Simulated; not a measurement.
## SiO₂: what each run costs

Cell: 12 atoms, space group P2_1, a = 5.187 Å, b = 8.465 Å, c = 5.227 Å, α = 90.00°, β = 119.22°, γ = 90.00°.

All runs are DFT with the program on 4 threads of AMD EPYC 9R45 96-Core Processor (Zen 5) (x86_64; 44 cores open to the job, memory cap 8.0 GiB, no GPU), a shared host.

Task: Rank the runs by wall time, shortest first.
A. core holes on 6 sites, PBE, 420 eV, 4×4×4 k-points, fixed occupations, 24 atoms
B. single point, PBE, 420 eV, 4×3×4 k-points, smearing 0.02 eV
C. dielectric tensor by linear response, PBE, 420 eV, 4×3×4 k-points, fixed occupations

Result: B (2.8 s, 0.59 GiB), C (20 s, 1.2 GiB), A (4.5 min, 2.3 GiB).
